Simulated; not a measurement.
# A run on SnAu that went wrong

The input below was meant for crystalline SnAu, with PBEsol, plane waves and PAW.

```yaml
crystal:
  lattice:
    - [4.3139984447, 0.0, 0.0]
    - [-2.1569992223, 3.736032245, 0.0]
    - [0.0, 0.0, 5.512]
  atoms:
    - { symbol: Sn, position: [0.0, 0.0, 0.5] }
    - { symbol: Sn, position: [0.6666666667, 0.3333333333, 0.75] }
    - { symbol: Au, position: [0.0, 0.0, 0.0] }
    - { symbol: Au, position: [0.3333333333, 0.6666666667, 0.25] }
basis:
  ecutwfc: 420
kpoints:
  mp_grid: { grid: [12, 12, 8] }
hamiltonian:
  xc: pbesol
scf:
  occupations: { method: gaussian, width: 0.1 }
  max_iter: 98
output:
  forces: true
  stress: true
  eigenvalues: true
```

Command:

```bash
dft run input.yaml --threads 1 --pin off --max-ram 2560MiB --backend cpu --events-out ev --progress --plain --runs-dir out
```

The program printed (HF is the Harris–Foulkes energy, dr2 the density residual in eV):

```text
Pseudopotential: Sn, paw, valence charge 14, recommended cutoff 420 eV (normal)
Pseudopotential: Au, paw, valence charge 19, recommended cutoff 420 eV (normal)
Crystal: 4 atoms, lattice volume = 88.838 Å³
Basis set: ecut = 420 eV, 1753 PW (Γ), exchange–correlation on 60×60×80 points (8 copies of the dense FFT grid, shifted against one another)
Bands: 40, of which v1, the nominal top of the filled ones, is band 33 counted from 1 (32 counted from 0)
Symmetry: 6 space group operations
Space group: P3m1 (ITA 156), of the structure as read, at distance tolerance 4.5e-5 Å
k-points: 131 of 1152 (time reversal used)
PAW frozen core: Sn, regenerated for the run's functional, and the local potential with it (the file was generated under x = pbe(κ = 0.804, μ = 0.2195), c = pbe(β = 0.0667))
PAW frozen core: Au, regenerated for the run's functional, and the local potential with it (the file was generated under x = pbe(κ = 0.804, μ = 0.2195), c = pbe(β = 0.0667))
Initial density: superposition of atomic densities, corrected by the library's trained network
SCF iter   1: HF=-37913.484634 eV  Δρ=4.71e-3  dr2=2.43e-2
SCF iter   2: HF=-37913.483282 eV  Δρ=4.07e-3  dr2=1.60e-2
SCF iter   3: HF=-37913.477637 eV  Δρ=4.88e-4  dr2=2.80e-4
SCF iter   4: HF=-37913.477601 eV  Δρ=1.22e-4  dr2=1.57e-5
SCF iter   5: HF=-37913.477594 eV  Δρ=3.05e-5  dr2=7.85e-7
SCF iter   6: HF=-37913.477594 eV  Δρ=9.36e-6  dr2=1.00e-7
SCF iter   7: F=-37913.477594 eV  HF=-37913.477594 eV  Δρ=2.03e-6  dr2=4.01e-9
SCF 1 converged in 7 iterations: F = -37913.477594 eV  dr2 = 4.01e-9
SCF converged after 7 iterations
Free energy (F): -37913.477594 eV
E sigma→0 (E₀):  -37913.473949 eV
Entropy (-TS):   -0.007290 eV (-1.822 meV/atom)
Fermi energy:    14.356683 eV
--- Forces (eV/Å), atoms counted from 1 ---
  atom   1  Sn    -0.00000000     0.00000000    -1.46825838
  atom   2  Sn     0.00000000    -0.00000000     1.34594447
  atom   3  Au     0.00000000    -0.00000000     0.13757433
  atom   4  Au     0.00000000     0.00000000    -0.01536239
--- Stress (GPa, compression-positive) ---
        3.774085       0.000000       0.000000
       -0.000000       3.774085       0.000000
        0.000000       0.000000       4.654291
  P = ⅓ Tr σ = 4.0675 GPa (40.675 kbar)
```

**Question.** What is the cause?
A. Two atoms' positions swapped
B. Lattice vectors in bohr read as angstrom
C. A smearing that washes the moments out
D. Too few SCF iterations allowed
E. No spin polarisation on a magnet

**Answer.** A. Two unlike atoms sit on each other's sites. The cure is the atoms on their own sites.

Mended input, as a difference (which also takes the iteration limit of the reference run):

```diff
 crystal:
   atoms:
-    - { symbol: Sn, position: [0.0, 0.0, 0.5] }
+    - { symbol: Sn, position: [0.3333333333, 0.6666666667, 0.25] }
-    - { symbol: Au, position: [0.3333333333, 0.6666666667, 0.25] }
+    - { symbol: Au, position: [0.0, 0.0, 0.5] }
 scf:
-  max_iter: 98
```

Result of the mended run: a pressure of 1.58 GPa, no gap. The faulty run's energy lay 266 meV per atom higher.

The mended run took 22 s on 1 thread of Arm Neoverse V2, on a shared host, peak memory 0.49 GiB.